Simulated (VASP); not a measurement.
## TaRu under changes of volume

One of the cells (15.496 Å³/atom); the others are scaled copies at fixed shape and fractional positions:

```xyz
2
Lattice="3.0271 0.0000 0.0000 0.0000 3.0271 0.0000 0.0000 0.0000 3.3821" Properties=species:S:1:pos:R:3 pbc="T T T"
Ta    1.5136    1.5136    1.6911
Ru    3.0271    0.0000    0.0000
```

| Item | Value |
| --- | --- |
| Program | VASP 6.6.1 |
| Functional | PBEsol |
| Potentials or basis | VASP PAW PBE potentials, release 64 (Ta_pv, Ru_pv) |
| Cutoff | 520 eV |
| k mesh | 8 × 8 × 8 |
| Occupations | fermi-dirac, width 0.05 eV |
| Spin | no spin polarisation |

```tsv
volume (Å³/atom)	energy over the lowest point (meV/atom)	pressure (GPa)
14.876	?	?
15.186	5.67	5.8
15.496	0.00	0.0
15.806	5.00	-5.2
16.116	19.61	-9.9
```

Task: What does the run at 14.876 Å³/atom give?

Result: Energy over the lowest point 23.17 meV/atom; pressure 12.2 GPa.

Worked out: A Birch-Murnaghan fit of order 2 (a polynomial in V^(-2/3)) to the other rows has its minimum at 15.50 Å³/atom with B0 = V·E''(V) = 274 GPa at fixed shape and positions, which overstates the stiffness. It gives 23.10 meV/atom at 14.876 Å³/atom, against the run's 23.17, and -dE/dV = 12.3 GPa, against 12.2.

Energies are extrapolated to zero smearing.

Caveats: the PAW data sets were made with another functional, which shifts forces and pressure a little.

Timing: 4 timed runs behind this (PBEsol equation of state; inputs of 2 atoms) took 12 to 14 s of wall time each, on one MPI rank of Intel Xeon 6975P-C (Granite Rapids). Launch command: `mpirun -np 1 vasp_std > vasp.out`. The hosts were shared, so the times are rough.
